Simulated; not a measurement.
# PtS2: the effect of functional

PtS2:

```
Pt S
1.0
     3.47087    0.00000    0.00000
    -1.73543    3.00586    0.00000
     0.00000    0.00000    4.93594
Pt S
1 2
Direct
  0.00000 0.00000 0.00000
  0.66667 0.33333 0.77300
  0.33333 0.66667 0.22700
```

The cell isn't the ideal one: volume scaled by 0.94.

Alike in all runs:

```yaml
Program: an electronic-structure code
Task: single point
Potentials_or_basis: all-electron LAPW, scalar-relativistic
Cutoff: 289 eV (chosen from the basis error)
Basis_error_allowed: 0.002 eV/atom
k_mesh: 9 × 9 × 5
Occupations: fermi-dirac, width 0.05 eV
Spin: no spin polarisation
```

| functional | gap on the mesh (eV) | pressure (GPa) | largest force (eV/Å) |
| --- | --- | --- | --- |
| LDA | ? | ? | ? |
| PBEsol | 1.01 | 18.4 | 2.00 |
| r2SCAN | 1.27 | 22.0 | 2.29 |

Question: What does the run with functional LDA give?

Answer: gap on the mesh 0.97 eV; pressure 15.3 GPa; largest force 1.84 eV/Å.

Caveats: spin-orbit coupling is left out, which moves the levels of the heavy elements; an odd mesh through Γ misses points on the zone boundary, where band edges often lie; forces of over 1 eV/Å show positions far from the minimum, so gaps and moduli don't describe the material at rest.

Wall-clock times with 3 atoms in the input: LDA single point, 14 s; PBEsol single point, 14 s; r2SCAN single point, 19 s. They ran on 2 threads of Arm Neoverse V2. Each time covers all that its run computed. The hosts were shared, and the program was a development build.
